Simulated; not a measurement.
**Si on a Ga site in Ga2O3**

Computed with a plane-wave PAW code (scalar-relativistic, PAW set soft_2): PBEsol, collinear spin where a state has unpaired electrons to hold, 420 eV cutoff, k-mesh 2×2×2 shifted by half a step.

The relaxed host crystal (Kohn–Sham gap 2.22 eV over the whole zone):

```
Ga O
1.0
     6.13871   -1.52366    0.00364
     6.13871    1.52366    0.00364
    -1.38044    0.00000    5.64415
Ga O
4 6
Direct
  0.34127 0.34127 0.68542
  0.65873 0.65873 0.31458
  0.90948 0.90948 0.20461
  0.09052 0.09052 0.79539
  0.50377 0.50377 0.74407
  0.49623 0.49623 0.25593
  0.82678 0.82678 0.43723
  0.17322 0.17322 0.56277
  0.16527 0.16527 0.10959
  0.83473 0.83473 0.89041
```

Supercell of 40 atoms, rows of the matrix [[1,0,1],[-1,2,0],[-2,2,1]] times the cell vectors; Si on a Ga site at (0.341, 0.341, 0.685) in fractions of the cell above. Atoms are relaxed at the host's cell; charged cells sit in a uniform background.

The defect was relaxed in the charges +1, 0. Distances from the Si atom (Å), by shell of the perfect crystal:

| shell | perfect crystal | state A | state B |
| --- | --- | --- | --- |
| 3 O | 1.95 | 1.79 | 1.80 (1.79 to 1.81) |
| 3 O | 2.06 (2.02 to 2.08) | 1.88 (1.86 to 1.89) | 1.88 (1.86 to 1.90) |
| 2 Ga | 3.05 | 3.05 | 3.05 |
| 2 Ga | 3.11 | 3.10 (3.09 to 3.10) | 3.10 (3.09 to 3.11) |

| state | moment of the cell (μB) | moment on Si (μB) | gap of the cell on the mesh (eV) | carriers |
| --- | --- | --- | --- | --- |
| A | 0.00 | 0.00 | 0.00 | in a band of the host or near its edge |
| B | 0.00 | 0.00 | 3.06 | none in the bands |

On this mesh the host's own supercell has a gap of 3.17 eV.

**Question.** Which state has which charge?

**Answer.** A has charge 0; B has charge +1.

At charge 0 a carrier lies in a band of the host or at its edge (levels aligned by the semicore states), so it isn't shown to be bound to the defect (semilocal functionals spread carriers too far and can miss a bound one), and no level is taken from that state.

No formation energy is given for the neutral state, since the neutral cell holds a carrier in a band.

No transition between neighbouring charges can be given. At the conduction band bottom the charges +1 and 0 tie once band filling is counted. Lowest charge for a Fermi level at the valence band top: +1, at mid gap: +1 (among the charges +1, 0). With the Fermi level at the valence band top the state +1 costs -3.64 eV, and -2.53 eV with the Fermi level at mid gap, which lies 1.11 eV above the valence band top; atoms are taken from and to the elements' standard states, where compounds of them would form first, so a negative cost isn't reached.

Caveats: at charge 0: bands were filled unevenly over the k points at some point of the run, net starting moment lost, the odd electron ends without a moment, so a state with one unpaired electron may lie lower; semilocal functionals make gaps too small, which shifts levels too; small supercell, so energies and levels can be off by tenths of an eV; only one start was made, so other minima are possible.

Cost: 6 of the runs behind this needed 5.7 s to 3.5 min of wall time each (median 21 s), on 8 threads of Arm Neoverse V2. Of these: PBEsol single point (40 atoms), 5.7 s; PBEsol cell relaxation (10 atoms), 14 s; PBEsol relaxation (2 runs, 40 atoms), 29 s to 2 min each; PBEsol phonon run, 3.5 min. Launch command: `dft run input.yaml --threads 8 --pin off --max-ram 16384MiB --backend cpu --events-out ev --progress --plain --runs-dir out`. This isn't a like-for-like benchmark. The machines were shared with other jobs. The program was a development build.
